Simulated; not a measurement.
## Li₂S (Fm-3m), a film clamped to a substrate

The calculation used an electronic-structure code, DFT PBE, scalar-relativistic, plane waves, PAW. Cutoff 420 eV, Γ-centred 8×8×8 k-points, Gaussian smearing of 0.05 eV. No spin polarisation. Energies are free energies at this smearing, counted from the undisturbed cell; pressure is positive in compression.

Reference structure (as given, not relaxed at this level; it stands at 0.0 GPa):

```
CELL_PARAMETERS angstrom
0.00000 2.85400 2.85400
2.85400 0.00000 2.85400
2.85400 2.85400 0.00000
ATOMIC_POSITIONS crystal
Li 0.25000 0.25000 0.25000
Li 0.75000 0.75000 0.75000
S 0.00000 0.00000 0.00000
```

The cell (3 atoms, V0 = 46.49 Å³) is strained by p along both x and y and by q along z, fractional coordinates fixed. τp = (1/V0) ∂E/∂p = (σxx + σyy)(1 + p)(1 + q) and τq = (1/V0) ∂E/∂q = σzz(1 + p)², with tension positive.

| p | q | ΔE (meV/atom) | τp (GPa) | τq (GPa) |
| --- | --- | --- | --- | --- |
| 0.000 | 0.000 | 0.00 | 0.10 | 0.05 |
| -0.040 | 0.000 | 16.83 | -9.15 | -1.73 |
| 0.040 | 0.000 | 15.13 | 7.44 | 1.30 |
| 0.000 | -0.040 | 6.56 | -1.60 | -3.51 |
| 0.000 | 0.040 | 6.46 | 1.41 | 3.23 |

Q: Get the second derivatives of the energy density.

A: Central differences give A = ∂τp/∂p = 207 GPa (C11 + C22 + 2 C12), C = ∂τq/∂q = 84 GPa (C33) and the cross term B = ∂τq/∂p = 38 GPa (C13 + C23); ∂τp/∂q = 38 GPa must equal B, and any difference shows higher-order terms. Steps this large leave an error of some per cent of A or C in all of these, which can swamp a small B. The ions are clamped. In a cubic crystal C11 = C = 84, C12 = B/2 = 19.0 GPa and A should be 2(C11 + C12) = 206 GPa; the bulk modulus is (C11 + 2 C12)/3 = 41 GPa.

Q: A film of this crystal grows with z along the normal on a substrate that imposes p. How does its thickness respond, and what does the misfit cost?

A: Count p and q from the stress-free cell. A free surface needs τq = 0, so q = −(B/C) p = -0.45 p. The energy density left is (A − B²/C) p²/2 = M p², with the biaxial modulus M = 95 GPa; a misfit of 1 % costs 0.92 meV/atom, against 1.00 meV/atom if the thickness were held.

At p = -0.080 the energies along q are 142.3 (q = -0.080), 98.8 (q = -0.040), 74.0 (q = 0.000), 66.0 (q = 0.040), 73.2 (q = 0.080) meV/atom.

Q: Does the linear rule hold at this misfit?

A: A parabola through the lowest point and its neighbours has its minimum at q = 0.041, 66.0 meV/atom. With the stress left in the starting cell, τp0 and τq0, linear elasticity gives q = −(τq0 + Bp)/C = 0.035 and E = V0(τp0 p + τq0 q + Ap²/2 + Bpq + Cq²/2)/N = 58.3 meV/atom. The energies differ by more than a tenth, so the quadratic law fails here: the gap holds the anharmonic part, with some error from the wide steps. Cubic terms also shift the vertex of so wide a parabola.

Run times: 25 of the runs behind this (PBE single point; inputs of 3 atoms) took 1.3 to 3.2 s of wall time each (median 2.3 s), on one thread of Arm Neoverse V1. Launch command: `dft run input.yaml --threads 1 --pin off --max-ram 2560MiB --backend cpu --events-out ev --progress --plain --runs-dir out`. The hosts were shared with other jobs. The program was a development build.
